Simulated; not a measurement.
# Fe$_{3}$Co: a faulty run and its cure

Someone meant to compute Fe$_{3}$Co with PBEsol, plane waves and PAW and wrote this input. Its settings were carried over from an input for a code that works in rydberg.

```yaml
crystal:
  lattice:
    - [4.023579445, 0.0, 0.0]
    - [0.0, 4.023579445, 0.0]
    - [0.0, 0.0, 2.82770517]
  atoms:
    - { symbol: Fe, position: [0.5, 0.5, 0.0], spin: 2.6 }
    - { symbol: Fe, position: [0.5, 0.0, 0.5], spin: 2.87 }
    - { symbol: Fe, position: [0.0, 0.5, 0.5], spin: 2.87 }
    - { symbol: Co, position: [0.0, 0.0, 0.0], spin: 1.99 }
basis:
  ecutwfc: 50
kpoints:
  mp_grid: { grid: [10, 10, 14] }
hamiltonian:
  xc: pbesol
scf:
  occupations: { method: gaussian, width: 0.1 }
  max_iter: 91
output:
  forces: true
  stress: true
  eigenvalues: true
  populations: true
magnetization:
  spin_polarized: true
```

Command:

```bash
dft run input.yaml --threads 1 --pin off --max-ram 2560MiB --backend cpu --events-out ev --progress --plain --runs-dir out
```

Output, shortened:

```text
Error: inconsistent input (basis.ecutwfc, kpoints): the smallest per-k basis holds n_pw = 28 plane waves (k-point 7, counted from 0 among those solved) but the deck needs at least 38 band(s) per channel, and no run solves more bands than the smallest per-k basis has plane waves; raise basis.ecutwfc until the smallest per-k basis, which caps the automatic band count, holds at least 38 plane waves
```

Problem. What is wrong, and how is it cured?

Solution. The fault is a cutoff meant in rydberg typed as eV. A bare number is read in eV; 1 Ry is 13.606 eV. The cure is a cutoff in eV, here the recommended one.

Mended input, as a difference (which also takes the iteration limit and starting moments of the reference run):

```diff
 crystal:
   atoms:
-    - { symbol: Fe, position: [0.5, 0.5, 0.0], spin: 2.6 }
-    - { symbol: Fe, position: [0.5, 0.0, 0.5], spin: 2.87 }
-    - { symbol: Fe, position: [0.0, 0.5, 0.5], spin: 2.87 }
+    - { symbol: Fe, position: [0.5, 0.5, 0.0], spin: 2.49 }
+    - { symbol: Fe, position: [0.5, 0.0, 0.5], spin: 2.83 }
+    - { symbol: Fe, position: [0.0, 0.5, 0.5], spin: 2.83 }
 basis:
-  ecutwfc: 50
+  ecutwfc: 420
 scf:
-  max_iter: 91
```

The mended run converges, with a pressure of -7.83 GPa, no gap, site moments (μB) Fe +2.37, Fe +2.61 (×2), Co +1.81.

The mended run took 88 s on 1 thread of Arm Neoverse V1, with other jobs on the host, peak memory 0.81 GiB.